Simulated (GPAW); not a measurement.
Crystal: Nb2AlC.

```xyz
8
Lattice="3.1226 0.0000 0.0000 -1.5613 2.7042 0.0000 0.0000 0.0000 13.9381" Properties=species:S:1:pos:R:3 pbc="T T T"
Nb    0.0000    1.8028    5.7181
Nb    1.5613    0.9014   12.6871
Nb    1.5613    0.9014    8.2200
Nb    0.0000    1.8028    1.2509
Al    1.5613    0.9014    3.4845
Al    0.0000    1.8028   10.4535
C     0.0000    0.0000    6.9690
C     0.0000    0.0000    0.0000
```

The cell is a database's computed one.

Base run:

```yaml
Program: GPAW 26.7.0
Functional: PBEsol
Potentials_or_basis: PAW data sets generated in the run's folder for this functional
Cutoff: 800 eV
Basis: pw
k_mesh: 7 × 7 × 2
Occupations: fermi-dirac, width 0.05 eV
Spin: no spin polarisation
```

Its results: pressure -6.7 GPa; largest force 0.461 eV/Å.

The run is repeated on the same cell with these changes: functional from PBEsol to LDA; potentials or basis from PAW data sets generated in the run's folder for this functional to the program's PAW data sets (release 1.2.1) made for this functional. What comes out?

Pressure -10.6 GPa; largest force 0.643 eV/Å.

Wall time of the runs with 8 atoms in the input: PBEsol band structure, 11 min; LDA band structure, 11 min. They ran on one thread of Arm Neoverse V2. The times give a sense of scale, and aren't a controlled comparison. The hosts were shared, so the times are rough.
